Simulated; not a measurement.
An input for a plane-wave PAW code:

```yaml
crystal:
  lattice:
    - [2.1689798178, 1.2522610816, 3.5995803109]
    - [-2.1689798178, 1.2522610816, 3.5995803109]
    - [0.0, -2.5045221631, 3.5995803109]
  atoms:
    - { symbol: Sn, position: [0.0, 0.0, 0.0] }
    - { symbol: Sb, position: [0.5, 0.5, 0.5] }
basis:
  ecutwfc: 420
  ecutrho_ratio: 4
kpoints:
  mp_grid: { grid: [10, 10, 10] }
hamiltonian:
  xc: pbesol
scf:
  occupations: { method: gaussian, width: 0.05 }
output:
  forces: true
  stress: true
  eigenvalues: true
relax:
  f_tol: 0.01
  max_steps: 60
  cell: { stress_tol: 0.04 }
```

Launched as:
```sh
dft run input.yaml --threads 4 --pin off --max-ram 7168MiB --backend cpu --events-out ev --progress --plain --runs-dir out
```

The chain of runs began from a cell as deposited in COD, expanded in volume.

The output:

```
Pseudopotentials: kind: paw
Pseudopotential: Sn, paw, valence charge 14, recommended cutoff 420 eV (normal), Sn.paw
Pseudopotential: Sb, paw, valence charge 15, recommended cutoff 420 eV (normal), Sb.paw
Crystal: 2 atoms, lattice volume = 58.662 Å³
Basis set: ecut = 420 eV, 1159 PW (Γ), exchange–correlation on 60×60×60 points (8 copies of the dense FFT grid, shifted against one another)
Bands: 19, of which v1, the nominal top of the filled ones, is band 15 counted from 1 (14 counted from 0)
Symmetry: 12 space group operations
Space group: R-3m (ITA 166), of the structure as read, at distance tolerance 3.9e-5 Å
k-points: 116 of 1000
Initial density: superposition of atomic densities (neutral atoms: chi_scale 0, normalization atom), corrected by the library's trained network
Initial wavefunctions: pseudopotential atomic-orbital guess
Functional: x = pbesol(κ = 0.804, μ = 0.12346), c = pbesol(β = 0.046)
```

```
SCF iter   1: F=—  HF=-12357.885305 eV  |F-HF|=—  |Δ(HF+E_count)|=         —  Δρ=2.65e-3  dr2=4.03e-3
SCF iter   2: F=—  HF=-12357.882322 eV  |F-HF|=—  |Δ(HF+E_count)|=   2.98e-3  Δρ=1.63e-3  dr2=1.79e-3
SCF iter   3: F=—  HF=-12357.881835 eV  |F-HF|=—  |Δ(HF+E_count)|=   4.87e-4  Δρ=5.51e-4  dr2=1.13e-4
SCF iter   4: F=—  HF=-12357.881771 eV  |F-HF|=—  |Δ(HF+E_count)|=   6.40e-5  Δρ=1.92e-4  dr2=4.22e-5
SCF iter   5: F=—  HF=-12357.881770 eV  |F-HF|=—  |Δ(HF+E_count)|=   6.20e-7  Δρ=9.77e-5  dr2=9.69e-6
SCF iter   6: F=—  HF=-12357.881769 eV  |F-HF|=—  |Δ(HF+E_count)|=   7.37e-7  Δρ=2.07e-5  dr2=4.26e-7
SCF iter   7: F=-12357.881769 eV  HF=-12357.881769 eV  |F-HF|=1.23e-9  |Δ(HF+E_count)|=   3.98e-8  Δρ=2.96e-6  dr2=7.29e-9
SCF 1 converged in 7 iterations: F = -12357.881769 eV  dr2 = 7.29e-9
relax step   1: F+E_penalty+E_count = -12357.88176940 eV  Δ(F+E_penalty+E_count) = +0.000e0 eV  max|allowed force component| = 6.311e-30 eV/Å  Δτ_max = 0.0000 Å  P = -2.064 GPa  Ω = 58.662 Å³  (7 SCF iters, dr2 threshold 1.00e-7 eV, accepted)
SCF iter   1: F=—  HF=-12357.892127 eV  |F-HF|=—  |Δ(HF+E_count)|=         —  Δρ=1.35e-3  dr2=8.96e-4
...
SCF 2 converged in 5 iterations: F = -12357.892259 eV  dr2 = 5.84e-8
SCF 3 converged in 5 iterations: F = -12357.896857 eV  dr2 = 8.37e-9
SCF 4 converged in 3 iterations: F = -12357.896899 eV  dr2 = 1.12e-8
...
SCF iter   5: F=—  HF=-12357.896422 eV  |F-HF|=—  |Δ(HF+E_count)|=  7.89e-10  Δρ=4.64e-7  dr2=1.43e-10
SCF iter   6: F=—  HF=-12357.896422 eV  |F-HF|=—  |Δ(HF+E_count)|=  2.55e-11  Δρ=1.59e-7  dr2=1.36e-11
SCF iter   7: F=-12357.896422 eV  HF=-12357.896422 eV  |F-HF|=7.28e-12  |Δ(HF+E_count)|=    0.00e0  Δρ=1.89e-8  dr2=2.04e-13
SCF 5 converged in 7 iterations: F = -12357.896422 eV  dr2 = 2.04e-13
```

```
SCF converged after 7 iterations
Free energy (F): -12357.896422 eV
E sigma→0 (E₀):  -12357.895182 eV
Entropy (-TS):   -0.002480 eV (-1.240 meV/atom)
Fermi energy:    10.178203 eV
--- Forces (eV/Å), atoms counted from 1 ---
  atom   1  Sn     0.00000000     0.00000000     0.00000000
  atom   2  Sb     0.00000000     0.00000000     0.00000000
--- Stress (GPa, compression-positive) ---
       -0.006434       0.000000       0.000000
        0.000000      -0.006434       0.000000
        0.000000       0.000000       0.004649
  P = ⅓ Tr σ = -0.0027 GPa (-0.027 kbar)
--- Relaxed structure (4 steps of the walk, 4 accepted, 1 SCFs on fresh bases) ---
  F+E_penalty+E_count = -12357.89642203 eV   max|allowed force component| = 6.732e-29 eV/Å   (the final SCF, on the basis selected at the relaxed cell)
  cell:  # Å, volume = 56.4738 Å³
    - [2.14227, 1.23684, 3.55228]
    - [-2.14227, 1.23684, 3.55228]
    - [0.00000, -2.47368, 3.55228]
  atoms:
    - { symbol: Sn, position: [0.00000, 0.00000, 0.00000] }
    - { symbol: Sb, position: [0.50000, 0.50000, 0.50000] }
```

In short (PBEsol): final volume 28.24 Å³/atom, energy lowered by 7.3 meV/atom, pressure 0.0 GPa, gap on the mesh zero (metallic).

Cost: 3.1 s on 4 threads of AMD EPYC 9R45 96-Core Processor (Zen 5), on a shared host, peak memory 0.53 GiB.

No spin–orbit coupling, a notable omission for heavy elements. The cell is a metal with an odd number of electrons, and spin polarisation wasn't tried.
